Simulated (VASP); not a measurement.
PrSn3 under changes of volume

One of the cells (26.746 Å³/atom); the others are scaled copies at fixed shape and fractional positions:

```
Pr Sn
1.0
     4.74723    0.00000    0.00000
     0.00000    4.74723    0.00000
     0.00000    0.00000    4.74723
Pr Sn
1 3
Direct
  0.00000 0.00000 0.00000
  0.50000 0.50000 0.00000
  0.50000 0.00000 0.50000
  0.00000 0.50000 0.50000
```

* Program: VASP 6.6.1
* Functional: PBE
* Potentials or basis: VASP PAW PBE potentials, release 64 (Pr, Sn_d)
* Cutoff: 520 eV
* k mesh: 6 × 6 × 6
* Occupations: fermi-dirac, width 0.05 eV
* Spin: collinear spin, ferromagnetic start
* Starting moments: [2.0, 0.0, 0.0, 0.0] μB

```csv
volume (Å³/atom),energy over the lowest point (meV/atom),pressure (GPa),moment (μB per cell)
24.648,155.08,3.3,0.00
25.173,147.13,1.8,0.00
25.697,138.40,0.9,0.14
26.746,57.54,-0.4,2.34
27.271,0.00,-0.8,2.27
27.795,?,?,?
```

**Question.** What does the run at 27.795 Å³/atom give?

**Answer.** Energy over the lowest point 4.02 meV/atom; pressure -1.7 GPa; moment 2.30 μB per cell.

The energies don't lie on one smooth curve, so no fit is given. The run at 27.795 Å³/atom lies farthest off, from a change of basis, grid or state.

Energies are extrapolated to zero smearing.

Caveats: the magnetic or orbital state may not be the lowest; without U or exact exchange the f levels are misplaced, which can close gaps and shift moments and volumes.

Time and hardware: 6 timed runs behind this (PBE equation of state; inputs of 4 atoms) needed 3.6 to 8.5 min of wall time each (median 5.1 min), on one MPI rank of Intel Xeon Platinum 8375C (Ice Lake). Launch command: `mpirun -np 1 vasp_std > vasp.out`. The hosts were shared with other jobs.
